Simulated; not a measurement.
**CsO2 (I4/mmm): a single-point run**

Wanted: a converged single-point run for CsO2 (I4/mmm), and a check of what comes out. The structure is shown as the input types it.

Program: an electronic-structure code. Level of theory: DFT PBE, scalar-relativistic, plane waves, PAW. These are calculated values, not measurements.

## Step 1: The system as given

Symmetry: I4/mmm, No. 139, tetragonal system. Conventional cell: a = 4.467 Å, b = 4.467 Å, c = 7.325 Å, α = 90.00°, β = 90.00°, γ = 90.00°. Around Cs (site symmetry 4/mmm) lie 10 O at 2.99 to 3.23 Å. O (site symmetry 4mm) is surrounded by 1 O at 1.34 Å.

Structure file:

```
Cs O
1.0
    -2.23362    2.23362    3.66262
     2.23362   -2.23362    3.66262
     2.23362    2.23362   -3.66262
Cs O
1 2
Direct
  0.00000 0.00000 0.00000
  0.40848 0.40848 0.00000
  0.59152 0.59152 0.00000
```

## Step 2: The run

input.yaml

```yaml
crystal:
  lattice:
    - [-2.2336227089, 2.2336227089, 3.6626219942]
    - [2.2336227089, -2.2336227089, 3.6626219942]
    - [2.2336227089, 2.2336227089, -3.6626219942]
  atoms:
    - { symbol: Cs, position: [0.0, 0.0, 0.0] }
    - { symbol: O, position: [0.4084785121, 0.4084785121, 0.0] }
    - { symbol: O, position: [0.5915214879, 0.5915214879, 0.0] }
basis:
  ecutwfc: 420
  ecutrho_ratio: 4
kpoints:
  mp_grid: { grid: [10, 10, 10] }
hamiltonian:
  xc: pbe
scf:
  occupations: { method: fermi_dirac, width: 5.0 }
  max_iter: 75
output:
  forces: true
  stress: true
```

On the command line:

```
> dft run input.yaml --threads 2 --pin off --max-ram 2662MiB --backend cpu --events-out ev --progress --plain --runs-dir out
```

What happens when this is run?

This run ends as converged, with warnings (open shared shell at semilocal close). It gives a pressure of 47 GPa and a largest force of 13.9 eV/Å, which is large; a structure far from rest gives such values too, whatever the setting.

Look at the input: scf.occupations.method is fermi_dirac; scf.occupations.width is 5.0. The width is far wider than usual, so occupations near the Fermi level are blurred and the entropy term grows. A Fermi-Dirac width of 5 eV is an electron temperature of 58000 K.

The test: set scf.occupations.method to gaussian and scf.occupations.width to 0.05.

Cost: of two timed runs behind this (inputs of 3 atoms), the shorter took 22 s of wall time and the longer 25 s, on 2 threads of Arm Neoverse V2. For example: PBE single point, 22 s. The hosts were shared, so the times are rough. The program was a development build.
